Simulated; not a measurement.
Input and command of a calculation (plane waves; scalar-relativistic PAW potentials unless the input names others):

```yaml
crystal:
  lattice:
    - [3.4390008774, 0.0, 0.0]
    - [-1.7195004387, 2.9782621234, 0.0]
    - [0.0, 0.0, 11.6858661882]
  atoms:
    - { symbol: Hf, position: [0.6666666667, 0.3333333333, 0.8989379358] }
    - { symbol: Hf, position: [0.3333333333, 0.6666666667, 0.3989379358] }
    - { symbol: Hf, position: [0.6666666667, 0.3333333333, 0.6010620642] }
    - { symbol: Hf, position: [0.3333333333, 0.6666666667, 0.1010620642] }
    - { symbol: S, position: [0.0, 0.0, 0.75] }
    - { symbol: S, position: [0.0, 0.0, 0.25] }
basis:
  ecutwfc: 420
kpoints:
  mp_grid: { grid: [12, 12, 4] }
hamiltonian:
  xc: pbe
scf:
  occupations: { method: fixed }
  max_iter: 80
output:
  forces: true
  eigenvalues: true
  stress: true
```

```bash
dft run input.yaml --threads 1 --pin off --max-ram 2560MiB --backend cpu --events-out ev --progress --plain --runs-dir out
```

Abridged log:
```
Basis set: ecut = 420 eV, 2331 PW (Γ), exchange–correlation on 48×48×160 points (8 copies of the dense FFT grid, shifted against one another)
Bands: 70, of which v1, the nominal top of the filled ones, is band 58 counted from 1 (57 counted from 0)
Symmetry: 24 space group operations
k-points: 57 of 576
SCF iter   1: F=—  HF=-64695.606314 eV  |F-HF|=—  |Δ(HF+E_count)|=         —  Δρ=5.38e-3  dr2=5.41e-2  ethr=1.77e-3  ⟨swp⟩=4.6  Hψ=11177  notcnv=0  defer=472
SCF iter   2: F=—  HF=-64695.598768 eV  |F-HF|=—  |Δ(HF+E_count)|=   7.55e-3  Δρ=3.23e-3  dr2=1.74e-2  ethr=4.66e-5  ⟨swp⟩=2.0  Hψ=5193  notcnv=0  defer=569
SCF iter   3: F=—  HF=-64695.596043 eV  |F-HF|=—  |Δ(HF+E_count)|=   2.72e-3  Δρ=6.54e-4  dr2=7.93e-4  ethr=1.50e-5  ⟨swp⟩=2.0  Hψ=6090  notcnv=0  defer=569
SCF iter   4: F=—  HF=-64695.595467 eV  |F-HF|=—  |Δ(HF+E_count)|=   5.77e-4  Δρ=3.45e-4  dr2=1.41e-4  ethr=6.84e-7  ⟨swp⟩=2.0  Hψ=6966  notcnv=0  defer=569
SCF iter   5: F=—  HF=-64695.595444 eV  |F-HF|=—  |Δ(HF+E_count)|=   2.34e-5  Δρ=1.45e-4  dr2=2.12e-5  ethr=1.21e-7  ⟨swp⟩=2.0  Hψ=5850  notcnv=0  defer=414
SCF iter   6: F=—  HF=-64695.595486 eV  |F-HF|=—  |Δ(HF+E_count)|=   4.23e-5  Δρ=2.43e-5  dr2=4.97e-7  ethr=1.83e-8  ⟨swp⟩=2.0  Hψ=6007  notcnv=0  defer=411
SCF iter   7: F=-64695.595486 eV  HF=-64695.595486 eV  |F-HF|=5.91e-9  |Δ(HF+E_count)|=   4.82e-7  Δρ=6.49e-6  dr2=4.88e-8  ethr=8.62e-11  ⟨swp⟩=10.3  Hψ=19616  notcnv=0
SCF 1 converged in 7 iterations: F = -64695.595486 eV  dr2 = 4.88e-8
SCF converged after 7 iterations
Free energy (F): -64695.595486 eV
Harris-Foulkes:  -64695.595486 eV  (|F-HF|=5.91e-9)
Internal energy: -64695.595486 eV  (E = F + TS)
E sigma→0 (E₀):  -64695.595486 eV
Fermi energy:    18.180091 eV
--- Forces (eV/Å), atoms counted from 1 ---
  atom   1  Hf     0.00000000     0.00000000     0.32022847
  atom   2  Hf     0.00000000     0.00000000     0.32022847
  atom   3  Hf     0.00000000     0.00000000    -0.32022847
  atom   4  Hf     0.00000000     0.00000000    -0.32022847
  atom   5  S      0.00000000     0.00000000     0.00000000
  atom   6  S      0.00000000     0.00000000     0.00000000
--- Stress (GPa, compression-positive) ---
       -2.774913       0.000000       0.000000
        0.000000      -2.774913       0.000000
        0.000000       0.000000      -0.670409
  P = ⅓ Tr σ = -2.0734 GPa (-20.734 kbar)
```

Task: What is wrong with this input?

Result: The fault is fixed occupations on a metal: they fill the same number of bands at every k-point, while the true filling differs from point to point (scf.occupations: {"method": "gaussian", "width": 0.1} → {"method": "fixed"}, the first being the value of the sound run). Setting it back cures it. The log, from which this was withheld above, says: «WARN: a fill by count may have filled part of one level: at k-index 2 the highest filled band, 18.117408 eV, and the lowest empty band, 18.117408 eV, stand 7.105e-15 eV apart, within the solve's uncertainty, 3.162e-4 eV. If they are one level, whatever splits it, however little, can move the result. A smearing (`scf.occupations.method` with a `width`) well over the split that the run's distortions make …» The run converged all the same, with an energy at zero smearing 14.48 meV/atom above the reference's, pressure -2.07 GPa, largest force 0.320 eV/Å, no gap on the mesh, so convergence alone doesn't show that an input is right. A reference run on usual settings, whose relaxation ended at this geometry, converged, and the end of its own relaxation has pressure -2.13 GPa, largest force 0.000 eV/Å, no gap on the mesh (its cell was held, or driven to that pressure on purpose).

The run took 45 s on 1 thread of AMD EPYC 7R43 64-Core Processor (Zen 3), on a shared host, peak memory 0.64 GiB.